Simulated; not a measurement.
**Band structure of ThB₂Ir₃**

```
Th B Ir
1.0
     5.44900    0.00000    0.00000
    -2.72450    4.71897    0.00000
     0.00000    0.00000    3.23000
Th B Ir
1 2 3
Direct
  0.00000 0.00000 0.00000
  0.33333 0.66667 0.00000
  0.66667 0.33333 0.00000
  0.50000 0.00000 0.50000
  0.50000 0.50000 0.50000
  0.00000 0.50000 0.50000
```

Atoms are numbered in the order listed.

The cell is COD entry 1510725, as deposited and not checked against the literature; nothing was relaxed.

Spin polarisation is left out, and whether a magnetic state lies lower isn't shown here.

No spin–orbit coupling, which matters for the heavy atoms here.

Theory: DFT, PBE, all-electron LAPW, scalar-relativistic.

The runs use a Γ-centred 7×7×10 k mesh, Fermi–Dirac smearing of 0.05 eV, basis error target 0.5 meV/atom, no spin polarisation.

Points in fractions of the reciprocal vectors of this cell: Γ (0, 0, 0), M (0.5, 0, 0), K (0.333, 0.333, 0), A (0, 0, 0.5), L (0.5, 0, 0.5), H (0.333, 0.333, 0.5). The path joins them by straight lines in the order Γ–M–K–Γ–A–L–H–A–L; legs that retrace an earlier one aren't tabulated. Energies are in eV from the Fermi level.

(1) Metal or insulator at this level of theory?

(2) Tabulate bands 85 to 92, counted from the lowest band of the run, along the path.

Results:

(1) No gap opens: metallic or semimetallic.

(2) 
```
k (1/Å)  point  band 85  band 86  band 87  band 88  band 89  band 90  band 91  band 92
   0.00      Γ    -1.18    -1.02    -0.58    -0.58    -0.09     0.42     1.19     1.34
   0.17           -1.24    -1.09    -0.96    -0.86     0.20     0.68     1.18     1.54
   0.33           -1.80    -1.57    -1.55    -1.14    -0.14     1.33     1.71     1.75
   0.50           -2.38    -2.01    -1.73    -1.15    -0.33     1.27     1.53     1.84
   0.67      M    -2.58    -2.41    -1.65    -1.16    -0.38     1.15     1.58     1.92
   0.76           -2.55    -2.37    -1.60    -1.23    -0.35     1.17     1.63     1.93
   0.86           -2.48    -2.28    -1.46    -1.42    -0.29     1.22     1.76     1.87
   0.95           -2.36    -2.18    -1.66    -1.30    -0.24     1.29     1.57     1.92
   1.05      K    -2.22    -2.22    -1.79    -1.23    -0.22     1.38     1.38     2.01
   1.24           -2.67    -1.86    -1.59    -1.46    -0.26     1.52     1.55     1.77
   1.43           -1.96    -1.69    -1.47    -1.37    -0.19     1.45     1.73     1.86
   1.63           -1.23    -1.15    -1.08    -0.94     0.14     0.85     1.20     1.60
   1.82      Γ    -1.18    -1.02    -0.58    -0.58    -0.09     0.42     1.19     1.34
   2.06           -1.63    -1.25    -0.39     0.03     0.03     0.80     1.20     1.45
   2.31           -1.89    -1.71    -0.98    -0.33    -0.33     1.21     1.61     1.62
   2.55           -1.79    -1.79    -1.39    -1.27    -1.27     0.45     0.45     1.23
   2.79      A    -1.86    -1.86    -1.75    -1.75    -1.50    -0.36    -0.36     1.23
   2.96           -2.05    -1.92    -1.49    -1.28    -0.93    -0.41    -0.37     1.17
   3.12           -1.88    -1.43    -1.41    -1.10    -0.55    -0.39     0.13     1.22
   3.29           -1.67    -1.36    -1.29    -1.04    -0.73    -0.39     0.94     1.56
   3.46      L    -1.57    -1.54    -1.21    -0.89    -0.83    -0.39     1.20     1.84
   3.55           -1.61    -1.54    -1.19    -0.87    -0.85    -0.40     1.09     1.84
   3.65           -1.69    -1.57    -1.16    -0.88    -0.80    -0.45     0.85     1.86
   3.75           -1.79    -1.70    -1.10    -0.94    -0.74    -0.52     0.66     1.93
   3.84      H    -1.90    -1.80    -1.02    -1.02    -0.72    -0.56     0.61     2.06
   4.03           -1.83    -1.62    -1.19    -0.85    -0.82    -0.49     0.63     1.69
   4.23           -1.97    -1.35    -1.26    -1.09    -0.61    -0.41     0.22     1.27
   4.42           -2.09    -1.83    -1.48    -1.18    -0.81    -0.43    -0.37     1.16
   4.61      A    -1.86    -1.86    -1.75    -1.75    -1.50    -0.36    -0.36     1.23
```

Time and hardware: the run behind this (6 atoms in its input) needed 2 min of wall time on 2 threads (processor not recorded). The program was a development build.
